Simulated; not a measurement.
# AlH3: one candidate structure, part 2 of 2

Where does AlH3 go from the start given, TiAl3 (D0_22) type (I4/mmm, No. 139)?

DFT PBE, scalar-relativistic, plane waves, PAW.

### 4 The relaxation (candidate A)

The input, input.yaml:

```yaml
crystal:
  lattice:
    - [-1.3949021937, 1.3949021937, 3.0473834791]
    - [1.3949021937, -1.3949021937, 3.0473834791]
    - [1.3949021937, 1.3949021937, -3.0473834791]
  atoms:
    - { symbol: Al, position: [0.0, 0.0, 0.0] }
    - { symbol: H, position: [0.5, 0.5, 0.0] }
    - { symbol: H, position: [0.25, 0.75, 0.5] }
    - { symbol: H, position: [0.75, 0.25, 0.5] }
basis:
  ecutwfc: 420
kpoints:
  mp_grid: { grid: [22, 22, 22] }
hamiltonian:
  xc: pbe
scf:
  occupations: { method: gaussian, width: 0.1 }
output:
  forces: true
  stress: true
  eigenvalues: true
  write_density: true
  write_potential: true
  elf: true
  volumetric_format: npy
relax:
  adjacent_minimum: "off"
  f_tol: 0.01
  max_steps: 80
  cell: { stress_tol: 0.05 }
```

The run is started by

```sh
$ dft run input.yaml --threads 1 --pin off --max-ram 2560MiB --backend cpu --events-out ev --progress --plain --runs-dir out
```

The program printed:

```text
Warning: RAYON_NUM_THREADS=1 ignored (pool sized by the plan → 1); use --threads N
Engine: dft, x86_64-unknown-linux-gnu
Pseudopotentials: kind: paw
Pseudopotential: Al, paw, valence charge 3, recommended cutoff 420 eV (normal), Al.paw
Pseudopotential: H, paw, valence charge 1, recommended cutoff 420 eV (normal), H.paw
Functional definition: PBE
  parameter kappa = 0.804
  parameter beta = 0.06672455060314922
  exchange = pbe_x(kappa = kappa, mu = beta*pi^2/3)
  correlation = pbe_c(beta = beta)
Crystal: 4 atoms, lattice volume = 23.718 Å³
Basis set: ecut = 420 eV, 455 PW (Γ), exchange–correlation on 50×50×50 points (8 copies of the dense FFT grid, shifted against one another)
Bands: 7, of which v1, the nominal top of the filled ones, is band 3 counted from 1 (2 counted from 0)
Symmetry: 16 space group operations
Space group: I4/mmm (ITA 139), of the structure as read, at distance tolerance 2.9e-5 Å
k-points: 834 of 10648
Non-local potential: Al, projectors of the file, l = 0: 2, l = 1: 2, l = 2: 1
Non-local potential: H, projectors of the file, l = 0: 2, l = 1: 1
PAW form: soft (Blöchl's): semilocal exchange-correlation on the pseudo side does not see the compensation charge
PAW one-centre angular grid: Al, 110 points (default); XC on 64 Gauss nodes
PAW one-centre angular grid: H, 110 points (default); XC on 64 Gauss nodes
Initial density: superposition of atomic densities (neutral atoms: chi_scale 0, normalization atom), corrected by the library's trained network
Initial wavefunctions: pseudopotential atomic-orbital guess
Functional: x = pbe(κ = 0.804, μ = 0.2195149727645171), c = pbe(β = 0.06672455060314922)
SCF iter   1: F=—  HF=-583.337143 eV  |F-HF|=—  |Δ(HF+E_count)|=         —  Δρ=9.42e-3  dr2=2.07e-2  ethr=1.77e-3  ⟨swp⟩=4.6  Hψ=43319  notcnv=0
preconditioner: auto → none  [metal: Δε(μ)=0.016 eV  Ē_g=11.960 eV  σ=0.100 eV  W_gap=0.09  n_scr=2 (ndim 8)  ℏωp=18.7 eV  f_vac=0.000  D(μ)=0.35/eV (n_scr^D=0)  sad-step TF]
SCF iter   2: F=—  HF=-583.331334 eV  |F-HF|=—  |Δ(HF+E_count)|=   5.81e-3  Δρ=4.75e-3  dr2=5.89e-3  ethr=3.45e-4  ⟨swp⟩=1.0  Hψ=12510  notcnv=0
SCF iter   3: F=—  HF=-583.329093 eV  |F-HF|=—  |Δ(HF+E_count)|=   2.24e-3  Δρ=4.92e-4  dr2=2.15e-5  ethr=9.82e-5  ⟨swp⟩=2.3  Hψ=7780  notcnv=0
SCF iter   4: F=—  HF=-583.329104 eV  |F-HF|=—  |Δ(HF+E_count)|=   1.10e-5  Δρ=2.53e-5  dr2=2.04e-7  ethr=3.58e-7  ⟨swp⟩=1.5  Hψ=6312  notcnv=0
iter 5 did not close the SCF: its close was put off for the readings that it lacked (scf_convergence_deferred on its scf_iter line)
SCF iter   5: F=-583.329104 eV  HF=-583.329104 eV  |F-HF|=2.80e-8  |Δ(HF+E_count)|=   5.52e-8  Δρ=1.22e-5  dr2=3.98e-8  ethr=3.40e-9  ⟨swp⟩=2.2  Hψ=7871  notcnv=0
SCF iter   6: F=-583.329104 eV  HF=-583.329104 eV  |F-HF|=1.99e-10  |Δ(HF+E_count)|=   1.47e-8  Δρ=1.77e-6  dr2=5.00e-10  ethr=6.64e-10  ⟨swp⟩=4.9  Hψ=27739  notcnv=0
SCF 1 converged in 6 iterations: F = -583.329104 eV  dr2 = 5.00e-10
relax step   1: F+E_penalty+E_count = -583.32910415 eV  Δ(F+E_penalty+E_count) = +0.000e0 eV  max|allowed force component| = 9.487e-20 eV/Å  Δτ_max = 0.0000 Å  P = +0.063 GPa  Ω = 23.718 Å³  (6 SCF iters, dr2 threshold 1.00e-7 eV, accepted)
Crystal: 4 atoms, lattice volume = 23.736 Å³
Initial density: handed on by an earlier stage of this run
Initial wavefunctions: those handed on with the density
iter 1 solved again at ethr=3.42e-8 eV; its pass at ethr=3.10e-3 eV (dr2=2.05e-6 eV) is discarded
SCF iter   1: F=—  HF=-583.329068 eV  |F-HF|=—  |Δ(HF+E_count)|=         —  Δρ=1.07e-4  dr2=2.09e-6  ethr=3.42e-8  ⟨swp⟩=1.0  Hψ=47739  notcnv=0
preconditioner: auto → none  [metal: Δε(μ)=0.011 eV  Ē_g=11.919 eV  σ=0.100 eV  W_gap=0.06  n_scr=2 (ndim 8)  ℏωp=18.7 eV  f_vac=0.000  D(μ)=0.36/eV (n_scr^D=0)]
SCF iter   2: F=—  HF=-583.329077 eV  |F-HF|=—  |Δ(HF+E_count)|=   8.97e-6  Δρ=3.40e-5  dr2=1.99e-7  ethr=3.42e-8  ⟨swp⟩=1.0  Hψ=5848  notcnv=0
SCF iter   3: F=-583.329077 eV  HF=-583.329077 eV  |F-HF|=8.20e-10  |Δ(HF+E_count)|=   4.63e-8  Δρ=5.26e-6  dr2=4.53e-9  ethr=3.43e-10  ⟨swp⟩=6.3  Hψ=21415  notcnv=0
SCF 2 converged in 3 iterations: F = -583.329077 eV  dr2 = 4.53e-9
relax step   2: F+E_penalty+E_count = -583.32907724 eV  Δ(F+E_penalty+E_count) = +2.691e-5 eV  max|allowed force component| = 1.084e-19 eV/Å  Δτ_max = 0.0000 Å  P = -0.011 GPa  Ω = 23.736 Å³  energy of the carried Pulay correction = -2.914e-5 eV  (3 SCF iters, dr2 threshold 2.06e-8 eV, accepted)
Crystal: 4 atoms, lattice volume = 23.733 Å³
iter 1 solved again at ethr=2.98e-9 eV; its pass at ethr=3.10e-3 eV (dr2=1.79e-7 eV) is discarded
SCF iter   1: F=—  HF=-583.329073 eV  |F-HF|=—  |Δ(HF+E_count)|=         —  Δρ=2.99e-5  dr2=1.81e-7  ethr=2.98e-9  ⟨swp⟩=1.1  Hψ=47814  notcnv=0
preconditioner: auto → none  [metal: Δε(μ)=0.011 eV  Ē_g=11.920 eV  σ=0.100 eV  W_gap=0.06  n_scr=2 (ndim 8)  ℏωp=18.7 eV  f_vac=0.000  D(μ)=0.36/eV (n_scr^D=0)]
SCF iter   2: F=—  HF=-583.329083 eV  |F-HF|=—  |Δ(HF+E_count)|=   9.51e-6  Δρ=7.85e-6  dr2=1.07e-8  ethr=2.98e-9  ⟨swp⟩=1.7  Hψ=7123  notcnv=0
SCF iter   3: F=-583.329083 eV  HF=-583.329083 eV  |F-HF|=9.60e-11  |Δ(HF+E_count)|=   1.44e-9  Δρ=1.88e-6  dr2=4.90e-10  ethr=1.51e-10  ⟨swp⟩=5.9  Hψ=19568  notcnv=0
SCF 3 converged in 3 iterations: F = -583.329083 eV  dr2 = 4.90e-10
relax step   3: F+E_penalty+E_count = -583.32908285 eV  Δ(F+E_penalty+E_count) = -5.612e-6 eV  max|allowed force component| = 5.421e-20 eV/Å  Δτ_max = 0.0000 Å  P = -0.004 GPa  Ω = 23.733 Å³  energy of the carried Pulay correction = -2.453e-5 eV  (3 SCF iters, dr2 threshold 9.08e-9 eV, accepted)
Initial wavefunctions: pseudopotential atomic-orbital guess (no wavefunctions were taken with the density)
iter 1 solved again at ethr=1.03e-8 eV; its pass at ethr=3.10e-3 eV (dr2=6.20e-7 eV) is discarded
SCF iter   1: F=—  HF=-583.329097 eV  |F-HF|=—  |Δ(HF+E_count)|=         —  Δρ=3.05e-6  dr2=6.86e-10  ethr=1.03e-8  ⟨swp⟩=3.1  Hψ=60751  notcnv=0
SCF iter   2: F=—  HF=-583.329107 eV  |F-HF|=—  |Δ(HF+E_count)|=   9.56e-6  Δρ=1.43e-6  dr2=1.54e-10  ethr=1.14e-11  ⟨swp⟩=2.0  Hψ=8357  notcnv=0
SCF iter   3: F=-583.329107 eV  HF=-583.329107 eV  |F-HF|=2.27e-13  |Δ(HF+E_count)|=  2.32e-10  Δρ=2.75e-7  dr2=1.06e-11  ethr=1.00e-12  ⟨swp⟩=5.7  Hψ=25121  notcnv=0
SCF 4 converged in 3 iterations: F = -583.329107 eV  dr2 = 1.06e-11
relax step   4: F+E_penalty+E_count = -583.32910681 eV  Δ(F+E_penalty+E_count) = -2.396e-5 eV  max|allowed force component| = 1.220e-19 eV/Å  Δτ_max = 0.0000 Å  P = -0.003 GPa  Ω = 23.733 Å³  stress off target by 5.83e-3 GPa  SCF on the basis re-selected at this cell (its energy is not comparable with the rows above)  (3 SCF iters)
basis re-selected at this cell: Δ(F+E_penalty+E_count) = -2.396e-5 eV, ΔP = +0.001 GPa vs the last step (what re-selecting the basis moved, of the pressure what is left beyond the Pulay correction that the steps carried, after the strain that the cell walked since its last selection, with what the two solves' SCF thresholds leave and, on support functions, any second-order correction that the steps lacked; it is no measure of the basis error at this ecutwfc). This SCF's stress stands 5.83e-3 GPa from its target on what of the cell is left free (relax.cell.stress_tol is 5.00e-2 GPa) and its largest allowed force component is 1.22e-19 eV/Å (relax.f_tol is 1.00e-2 eV/Å): within both
SCF converged after 3 iterations
Free energy (F): -583.329107 eV
Harris-Foulkes:  -583.329107 eV  (|F-HF|=2.27e-13)
Internal energy: -583.327330 eV  (E = F + TS)
E sigma→0 (E₀):  -583.328219 eV
Entropy (-TS):   -0.001777 eV (-0.444 meV/atom)
Fermi energy:    6.907703 eV
--- Per-component energies (eV) ---
  E_band       = 7.062506
  E_kinetic    = 66.071214
  E_local      = -10.368751  (includes V_loc(G=0)·N_el)
  E_nonlocal   = 13.172759
  E_hartree    = 4.369017
  E_xc         = -67.789395
  E_vxc        = -65.491103  (∫ρ·V_xc dr)
  E_paw        = -468.372166  (= ΣΔE_a)
  E_vpaw       = -5.056229  (= ΣTr[D̂ρ^β])
  E_aug_tail   = -0.003412  (compensation charges beyond the density's cutoff)
  E_ewald      = -120.406597
  E_smearing   = -0.001777  (= −TS)
  E_closure    = 0.000000  (closes the sum)
  Σ components = -583.329107   (vs F -583.329107, Δ=0.00e0)
--- Forces (eV/Å), atoms counted from 1 ---
  atom   1  Al     0.00000000     0.00000000     0.00000000
  atom   2  H     -0.00000000     0.00000000     0.00000000
  atom   3  H     -0.00000000    -0.00000000     0.00000000
  atom   4  H      0.00000000    -0.00000000     0.00000000
  max |Σ_I F_I| component: 3.79e-19 eV/Å
--- Stress (GPa, compression-positive) ---
       -0.005833       0.000000       0.000000
        0.000000      -0.005833      -0.000000
        0.000000       0.000000       0.003646
  P = ⅓ Tr σ = -0.0027 GPa (-0.027 kbar)
--- Band table (eV; the first three rows and the last of 834) ---
  k-point 0: bands = ["-6.7646", "5.9224", "9.5680", "10.2167", "14.6776", "15.9261", "15.9261"]
  k-point 1: bands = ["-6.6885", "5.9505", "9.3085", "10.2784", "13.6995", "15.1604", "17.0061"]
  k-point 2: bands = ["-6.4606", "6.0245", "8.6537", "10.4595", "12.4178", "14.1067", "15.8154"]
  k-point 833: bands = ["-2.9918", "-2.8957", "7.6597", "12.7178", "13.2100", "13.2100", "21.2136"]
--- Relaxed structure (3 steps of the walk, 3 accepted, 1 SCFs on fresh bases) ---
  F+E_penalty+E_count = -583.32910681 eV   max|allowed force component| = 1.220e-19 eV/Å   (the final SCF, on the basis selected at the relaxed cell)
  cell:  # Å, volume = 23.7331 Å³
    - [-1.395127120914097, 1.395127120914097, 3.0483588819955787]
    - [1.395127120914097, -1.395127120914097, 3.0483588819955787]
    - [1.395127120914097, 1.395127120914097, -3.0483588819955787]
  atoms:
    - { symbol: Al, position: [-1.9749831675229783e-36, 1.5047705587181937e-35, 1.7022688754704915e-35] }
    - { symbol: H, position: [0.5, 0.5, 2.093285092410248e-35] }
    - { symbol: H, position: [0.25000000000000006, 0.7499999999999999, 0.49999999999999994] }
    - { symbol: H, position: [0.7499999999999999, 0.25000000000000006, 0.49999999999999994] }
```

Run time: 21 s. Hardware: 1 thread of Intel Xeon 6975P-C (Granite Rapids), shared host; peak memory 0.54 GiB.

Step by step:

```
step  energy from step 1 (eV/cell)  largest force component (eV/Å)  pressure (GPa)  volume (Å³)
   1                        0.0000                          0.0000            0.06        23.72
   2                        0.0000                          0.0000           -0.01        23.74
   3                        0.0000                          0.0000            0.00        23.73
   4                        0.0000                          0.0000            0.00        23.73
```

Step 1 is the start. Step 4 repeats the geometry before it on a plane-wave basis chosen anew for that cell, so its energy need not be comparable with the rows above.

Lengths and angles in the start's conventional setting:

|  | before | after | change |
| --- | --- | --- | --- |
| a (Å) | 2.790 | 2.790 | 0.0 % |
| b (Å) | 2.790 | 2.790 | 0.0 % |
| c (Å) | 6.095 | 6.097 | 0.0 % |
| volume (Å³/atom) | 5.93 | 5.93 | +0.1 % |
| shortest distance (Å) | 1.973 | 1.973 | 0.0 % |
| space group (0.01 Å) | I4/mmm | I4/mmm | same |

The run keeps the 16 symmetry operations of the start, so it could not have lowered the symmetry.

The maps below are laid out on this run's own conventional cell (a, b, c = 2.790, 2.790, 6.097 Å).

Density in a lattice plane of the grid's cell (edges 2.79 and 6.10 Å, at 0.000 of the third edge), which holds Al and H.

Ten even steps from ' ' (0.06 e/Å³) to '@' (1.68 e/Å³):
```
                    
      ..........    
      ....::....    
      ..--++--..    
      ::++@@++::    
      ..--++--..    
      ....::....    
......  ......  ....
++--......  ......--
@@**::....  ....::**
++--......  ......--
......  ......  ....
      ....::....    
      ..--++--..    
      ::++@@++::    
      ..--++--..    
      ....::....    
      ..........    
                    
                    
```
Columns run along the first of these edges and rows up along the second, over one cell in 10 and 20 even steps from the bottom left corner. Atoms in the plane (fractional): Al at (0.00, 0.00), H at (0.00, 0.50), H at (0.50, 0.25), H at (0.50, 0.75).

ELF in the same plane.

Ten even steps from ' ' (0.03) to '@' (1.00):
```
      --==--==--    
  ..--==========--..
::--==**##%%##**==--
..::==##@@@@@@##==::
  ..--%%@@@@@@%%--..
    ::**@@@@@@**::  
    ..--**%%**--..  
**++--::======::--++
@@@@##==------==##@@
@@@@%%**==--==**%%@@
@@@@##==------==##@@
**++--::======::--++
    ..--**%%**--..  
    ::**@@@@@@**::  
  ..--%%@@@@@@%%--..
..::==##@@@@@@##==::
::--==**##%%##**==--
  ..--==========--..
      --==--==--    
      ::------::    
```
Columns run along the first of these edges and rows up along the second, over one cell in 10 and 20 even steps from the bottom left corner. Atoms in the plane (fractional): Al at (0.00, 0.00), H at (0.00, 0.50), H at (0.50, 0.25), H at (0.50, 0.75).

Both are smooth fields of the valence electrons: close to the nuclei they are not physical.

The highest ELF values outside the cores: 1.00 at H.

### 5 A further run, with the input changed

The input, input.yaml:

```yaml
crystal:
  lattice:
    - [-1.3951271209, 1.3951271209, 3.048358882]
    - [1.3951271209, -1.3951271209, 3.048358882]
    - [1.3951271209, 1.3951271209, -3.048358882]
  atoms:
    - { symbol: Al, position: [0.0, 0.0, 0.0] }
    - { symbol: H, position: [0.5, 0.5, 0.0] }
    - { symbol: H, position: [0.25, 0.75, 0.5] }
    - { symbol: H, position: [0.75, 0.25, 0.5] }
basis:
  ecutwfc: "120 eV"
kpoints:
  mp_grid: { grid: [22, 22, 22] }
hamiltonian:
  xc: pbe
scf:
  occupations: { method: gaussian, width: 0.1 }
  max_iter: 75
output:
  forces: true
  eigenvalues: true
  stress: true
```

The run is started by

```sh
$ dft run input.yaml --threads 1 --pin off --max-ram 2560MiB --backend cpu --events-out ev --progress --plain --runs-dir out
```

The program printed, cut to the lines that bear on the results:

```text
Warning: basis.ecutwfc = 120 eV is below the records' recommended 420 eV, and the density's cutoff is lower with it unless basis.ecutrho_ratio is high enough to keep the records' density cutoff: compare with a run at a higher cutoff
Warning: RAYON_NUM_THREADS=1 ignored (pool sized by the plan → 1); use --threads N
[...]
[... 4 set-up lines as earlier in the session ...]
[...]
Crystal: 4 atoms, lattice volume = 23.733 Å³
Basis set: ecut = 120 eV, 69 PW (Γ), exchange–correlation on 30×30×30 points (8 copies of the dense FFT grid, shifted against one another)
Bands: 7, of which v1, the nominal top of the filled ones, is band 3 counted from 1 (2 counted from 0)
[... 2 set-up lines as earlier in the session ...]
k-points: 834 of 10648
[...]
SCF iter   1: F=—  HF=-580.646156 eV  |F-HF|=—  |Δ(HF+E_count)|=         —  Δρ=3.89e-2  dr2=9.76e-2  ethr=1.77e-3  ⟨swp⟩=4.5  Hψ=40481  notcnv=0
[...]
SCF iter   6: F=-580.715932 eV  HF=-580.715932 eV  |F-HF|=1.25e-9  |Δ(HF+E_count)|=   5.52e-8  Δρ=6.74e-6  dr2=4.44e-9  ethr=1.67e-9  ⟨swp⟩=5.2  Hψ=28056  notcnv=0
[...]
SCF converged after 6 iterations
Free energy (F): -580.715932 eV
[...]
E sigma→0 (E₀):  -580.715019 eV
Entropy (-TS):   -0.001826 eV (-0.457 meV/atom)
Fermi energy:    7.249253 eV
[...]
--- Forces (eV/Å), atoms counted from 1 ---
  atom   1  Al     0.00000000     0.00000000     0.00000000
  atom   2  H      0.00000000     0.00000000    -0.00000000
  atom   3  H      0.00000000     0.00000000     0.00000000
  atom   4  H     -0.00000000     0.00000000     0.00000000
[...]
--- Stress (GPa, compression-positive) ---
       16.670478       0.000000       0.000000
        0.000000      16.670478       0.000000
       -0.000000      -0.000000      13.699714
  P = ⅓ Tr σ = 15.6802 GPa (156.802 kbar)
--- Band table (eV; the first three rows and the last of 834) ---
  k-point 0: bands = ["-6.6334", "6.2252", "10.3645", "11.0800", "14.9359", "16.8726", "16.8726"]
[...]
```

It took 1.6 s on 1 thread of Intel Xeon 6975P-C (Granite Rapids), shared host; peak memory 0.35 GiB.

### 6 Checking the result

The program finished normally, with warnings (cutoff below recommended). It gives a pressure of 16 GPa, far from the sound run.

The suspect setting: basis.ecutwfc is 120 eV. The cutoff lies far under what these potentials need. The potentials' recommended cutoff is 420 eV.

To undo it: set basis.ecutwfc to 420.

```
    run     ending    energy change  pressure (GPa)  gap (eV)  force (eV/Å)  cycles   time
 step 4  converged                0             0.0      0.00          0.00       -   21 s
altered  converged  +653.3 meV/atom            15.7      0.00          0.00       6  1.6 s
```

Changing the cutoff moves the energy by +653.3 meV/atom, and the pressure goes from 0.0 to 15.7 GPa. The lower cutoff gives the higher energy: the smaller basis describes the state less well. The log warns that the cutoff is under what these potentials recommend, so the shift is basis error.

### 7 What came out

This closing draws on all 2 parts.

Formation energies count from the elements, computed with the same settings in runs not shown here.

Rows marked E are candidates relaxed earlier by the same steps.

| candidate | start | space group at the end | atoms | volume (Å³/atom) | energy above the lowest (meV/atom) | gap on the mesh (eV) | formation energy (eV/atom) |
| --- | --- | --- | --- | --- | --- | --- | --- |
| E1 | structure listed in a database for this formula (Fd-3m, No. 227) | Fd-3m | 16 | 11.67 | 0.0 | 3.11 | -0.012 |
| E2 | BCl3 type (P6_3/m, No. 176) | P6_3/m | 8 | 8.19 | 211.4 | 1.51 | +0.200 |
| A | TiAl3 (D0_22) type (I4/mmm, No. 139) | I4/mmm | 4 | 5.93 | 459.8 | 0.00 | +0.448 |

In words: E1 (Fd-3m) is lowest, 211 meV/atom under E2. Other structures, not tried here, may lie lower. With -0.01 eV/atom the lowest lies under the elements, which doesn't yet make it stable against other compounds of them.

These are semilocal Kohn-Sham gaps, which aren't the measured quantity. Such gaps usually fall short of the measured ones.
